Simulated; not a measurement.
A run on AlGaN₂ (P3m1) from a database structure left the output below. The cell was relaxed beforehand with r2SCAN.

The cell:
```cif
data_structure
_symmetry_space_group_name_H-M 'P 1'
_symmetry_Int_Tables_number 1
_cell_length_a 3.1434
_cell_length_b 3.1434
_cell_length_c 5.0930
_cell_angle_alpha 90.000
_cell_angle_beta 90.000
_cell_angle_gamma 120.000
_cell_volume 43.58
loop_
_atom_site_label
_atom_site_type_symbol
_atom_site_fract_x
_atom_site_fract_y
_atom_site_fract_z
_atom_site_occupancy
Al1 Al 0.00000 0.00000 0.99933 1
Ga1 Ga 0.66667 0.33333 0.49733 1
N1 N 0.66667 0.33333 0.11218 1
N2 N 0.00000 0.00000 0.62757 1
```

What the program printed (shortened):
```
Pseudopotential: Al, paw, valence charge 3, recommended cutoff 420 eV
Pseudopotential: Ga, paw, valence charge 13, recommended cutoff 420 eV
Pseudopotential: N, paw, valence charge 5, recommended cutoff 420 eV
Crystal: 4 atoms, lattice volume = 43.582 Å³
Basis set: ecut = 420 eV, 845 PW (Γ)
Bands: 17, of which v1, the nominal top of the filled ones, is band 13 counted from 1 (12 counted from 0)
Symmetry: 6 space group operations
Space group: P3m1 (ITA 156)
k-points: 24 of 144 (time reversal used)
preconditioner: auto → none  [insulator: Δε(μ)=2.909 eV  ℏωp=28.7 eV]
SCF converged after 6 iterations
Free energy (F): -5092.112323 eV
Fermi energy:    8.577467 eV
--- Per-component energies (eV) ---
  E_band       = 3.127320
  E_kinetic    = 406.995768
  E_local      = -2558.242788
  E_nonlocal   = 529.907762
  E_hartree    = 1163.726400
  E_xc         = -230.804812
  E_vxc        = -242.342316
  E_paw        = -2715.539451
  E_vpaw       = -460.649268
  E_ewald      = -1688.155346
--- G₀W₀: contour deformation, 6 samples at zero and on the imaginary axis and 2 off it, 144 q-points, 163 empty bands' worth ---
    ik  band        ε_KS         Σx   Σc(E_QP)       V_xc       Z   E_QP_lin       E_QP  E_QP is
     0    12      8.5775   -23.3245     3.0472   -19.5476  0.7786     7.8426     7.8477  root
     0    13      8.5775   -23.3245     3.0472   -19.5476  0.7786     7.8426     7.8477  root
     0    14     11.4715   -10.9191    -3.8342   -15.4095  0.8119    12.1307    12.1277  root
     0    15     14.1408    -8.8790    -4.4645   -14.0844  0.8186    14.8865    14.8817  root
     1    12      8.4850   -23.3449     3.0722   -19.5319  0.7783     7.7388     7.7442  root
     1    13      8.4850   -23.3449     3.0722   -19.5319  0.7783     7.7388     7.7442  root
     1    14     12.5006   -11.3611    -3.9162   -15.9924  0.8052    13.2195    13.2157  root
     1    15     14.2574    -8.9537    -4.4817   -14.1938  0.8144    15.0210    15.0158  root
     2    12      8.3705   -23.4071     3.0955   -19.5600  0.7781     7.6133     7.6189  root
     2    13      8.3705   -23.4071     3.0955   -19.5600  0.7781     7.6133     7.6189  root
     2    14     13.5100   -10.9089    -4.4047   -16.1209  0.8035    14.3230    14.3173  root
     2    15     14.2463    -9.3542    -4.3814   -14.5148  0.8043    15.0314    15.0256  root
     3    12      8.2659   -22.6202     3.0962   -18.7585  0.7771     7.4946     7.5005  root
     3    13      8.3436   -23.0287     3.1088   -19.1602  0.7778     7.5780     7.5838  root
     3    14     12.8705   -11.2472    -3.9812   -15.9726  0.8029    13.6191    13.6147  root
     3    15     15.2529    -9.0243    -4.6537   -14.4959  0.8108    16.0772    16.0706  root
     4    12      7.9818   -22.6037     3.1636   -18.6316  0.7768     7.1663     7.1732  root
     4    13      8.1625   -22.9147     3.1365   -18.9985  0.7774     7.3765     7.3827  root
     4    14     13.4054   -10.8792    -4.1771   -15.8304  0.8011    14.1847    14.1796  root
     4    15     15.3542    -9.1633    -4.6901   -14.6789  0.8065    16.1865    16.1796  root
     6    12      7.8597   -22.3454     3.1781   -18.3445  0.7764     7.0296     7.0369  root
     6    13      8.2030   -23.0144     3.1385   -19.0984  0.7775     7.4193     7.4255  root
     6    14     13.3730   -10.8362    -4.1609   -15.7621  0.8013    14.1431    14.1381  root
     6    15     15.3113    -9.1547    -4.7045   -14.6892  0.8046    16.1484    16.1413  root
     7    12      7.4346   -21.7940     3.2193   -17.7186  0.7749     6.5703     6.5786  root
     7    13      7.9081   -22.6039     3.2219   -18.5668  0.7762     7.0858     7.0929  root
     7    14     14.1181    -8.9601    -4.4030   -14.0281  0.8113    14.7872    14.7832  root
     7    15     14.7977    -8.0365    -4.5705   -13.3092  0.8110    15.5048    15.5000  root
     8    12      7.6157   -22.3013     3.2481   -18.2094  0.7749     6.7641     6.7720  root
     8    13      7.6483   -22.3873     3.2638   -18.2792  0.7754     6.7960     6.8038  root
     8    14     13.4322    -7.7720    -4.3011   -12.6404  0.8209    14.0022    13.9995  root
     8    15     15.0378    -8.2411    -4.4926   -13.3115  0.8133    15.6190    15.6157  root
     9    12      6.9584   -21.5380     3.4660   -17.1209  0.7718     5.9962     6.0072  root
     9    13      7.2419   -22.3475     3.3161   -18.1577  0.7740     6.3593     6.3682  root
     9    14     13.7501    -7.9392    -4.3368   -12.8799  0.8166    14.3572    14.3540  root
     9    15     14.1200    -8.5306    -4.2906   -13.3722  0.8163    14.6736    14.6710  root
  […]
```

The points are ik 0 = (0, 0, 0) (Γ), ik 1 = (0, 0, 1/4), ik 2 = (0, 0, -1/2), ik 3 = (0, 1/6, 0), ik 4 = (0, 1/6, 1/4), ik 6 = (0, 1/6, -1/4), ik 7 = (0, 1/3, 0), ik 8 = (0, 1/3, 1/4), ik 9 = (0, 1/3, -1/2), ik 10 = (0, 1/3, -1/4), ik 11 = (0, -1/2, 0), ik 12 = (0, -1/2, 1/4); band 13 is the last filled one.

Q: Which of these blocks stood in the input: relax, gw, phonons, dielectric, magnetization (spin_orbit)?

A: gw. The quasiparticle table needs the gw block.

Q: Which k mesh was typed?

A: 6×6×4, Γ-centred. Other answers can fit too; this one was computed.

Q: How were the bands filled?

A: Fixed occupations.

Q: Which functional?

A: PBE. There is no exchange loop, so no exact exchange. Close relatives of this functional can't be ruled out from these lines alone.

Run as `dft run input.yaml --threads 2 --pin off --max-ram 3686MiB --backend cpu --events-out ev --progress --plain --runs-dir out`. Wall time 3.1 min on 2 threads of Arm Neoverse V1, with other jobs on the host; peak host memory 0.48 GiB.

Calculated for a static, non-magnetic cell.
